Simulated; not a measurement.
**Ionic part of the dielectric constant of GaAs at 30 GPa, mode by mode**

Computed with DFT PBEsol, scalar-relativistic, plane waves, PAW. Settings: 420 eV plane-wave cutoff, Γ-centred 12×12×12 mesh, fixed occupations. No spin polarisation. Phonons by linear response, acoustic sum rule imposed.

The structure is cubic, space group F-43m (No. 216). Conventional cell: a = 5.212 Å, b = 5.212 Å, c = 5.212 Å, α = 90.00°, β = 90.00°, γ = 90.00°. Around Ga (site symmetry -43m) lie 4 As at 2.26 Å. Around As (site symmetry -43m) lie 4 Ga at 2.26 Å.

The real crystal has changed phase below this pressure. The run warned that the force constants aren't converged on this k mesh, so the frequencies and all that is formed from them are rough. The bands were filled as in an insulator; under compression the gap may have closed between mesh points.

The primitive cell has V = 35.40 Å³ and ε∞,xx = 10.931. Each polar mode adds Δε = (4.92064×10⁷/V)·S/ν² along x, with S its oscillator strength in e²/amu, ν in cm⁻¹ and V in Å³.

Question: From these modes, find each Δε and ε0,xx.
```json
{"ν (cm⁻¹)": "351.6", "S_xx (e²/amu)": "0.0789"}
```

Answer:
| ν (cm⁻¹) | Δε |
| --- | --- |
| 351.6 | 0.89 |

The sum is 0.887, so ε0,xx = 11.82; the run's tensor has 11.82.

Question: Where do the longitudinal modes lie for a wave vector along x?

Answer: At 366 cm⁻¹. The Lyddane–Sachs–Teller product Π(ν_LO/ν_TO)² = 1.08 matches ε0/ε∞ = 1.08.

Cost: 1 run of about 3.1 core-minutes, on Arm Neoverse V1 (shared hosts).

The static dielectric response of compressed zinc-blende GaAs is overwhelmingly electronic: the lattice adds only 0.89 to an ε∞ of 10.931. Ga and As differ little in electronegativity and share largely covalent sp³ bonds, so the optical displacement carries a modest dipole, while the easily polarised valence electrons screen the field strongly. The same weak polarity keeps the longitudinal mode, at 366 cm⁻¹, close to the transverse one at 351.6 cm⁻¹. Compression probably reduces the ionic term further than at ambient pressure, since shorter bonds stiffen the optical mode and its contribution falls with the square of the frequency.

The Lyddane–Sachs–Teller agreement shows internal consistency rather than accuracy, because both sides rest on the same oscillator strength, frequency and ε∞. An error in the force constants would pass through it unnoticed, shifting the ionic term directly but leaving the difference between the squared longitudinal and transverse frequencies unchanged. A real polar mode at the zone centre also says nothing about dynamical stability elsewhere in the Brillouin zone.
